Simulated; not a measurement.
Below is a relaxed structure of ScIn₃. It was relaxed at this level from a cell as deposited in COD.

These are results of an electronic-structure code, DFT PBE, scalar-relativistic, plane waves, PAW, not measurements. Cutoff 420 eV, Γ-centred mesh, Gaussian smearing, no spin polarisation.

```cif
data_structure
_symmetry_space_group_name_H-M 'P 1'
_symmetry_Int_Tables_number 1
_cell_length_a 4.5371
_cell_length_b 4.5371
_cell_length_c 4.5371
_cell_angle_alpha 90.000
_cell_angle_beta 90.000
_cell_angle_gamma 90.000
_cell_volume 93.40
loop_
_atom_site_label
_atom_site_type_symbol
_atom_site_fract_x
_atom_site_fract_y
_atom_site_fract_z
_atom_site_occupancy
Sc1 Sc 0.00000 0.00000 0.00000 1
In1 In 0.00000 0.50000 0.50000 1
In2 In 0.50000 0.00000 0.50000 1
In3 In 0.50000 0.50000 0.00000 1
```

Energies over the elements count from the elements' standard structures at the same level, with no fitted energy shifts.

Question: What space group does it have?

Answer: Pm-3m (No. 221), the Cu3Au (L1_2) type. Conventional cell: a = 4.537 Å. Around Sc lie 12 In at 3.21 Å; In has 4 Sc at 3.21 Å and 8 In at 3.21 Å.

Question: What is its formation energy per atom?

Answer: −0.31 eV/atom. It lies below the elements, which doesn't yet make it stable against other compounds or structures.

Question: Is it a metal?

Answer: Yes, bands cross the Fermi level on the 10×10×10 mesh.

The last run used a 10×10×10 mesh for its 4-atom cell and Gaussian smearing of 0.10 eV. A later test with randomly moved atoms came back to the same energy, though modes that don't fit the test's cell weren't probed.

Wall times with 4 atoms in the input, where recorded: PBE single point (2 runs), 10 to 20 s each; PBE cell relaxation (2 runs), 11 to 57 s each. They ran on one thread of Intel Xeon at 2.7 GHz. Launch command: `dft run input.yaml --threads 1 --pin off --max-ram 2560MiB --backend cpu --events-out ev --progress --plain --runs-dir out`. The times give a sense of scale, and aren't a controlled comparison. The hosts were shared with other jobs. The program was a development build.
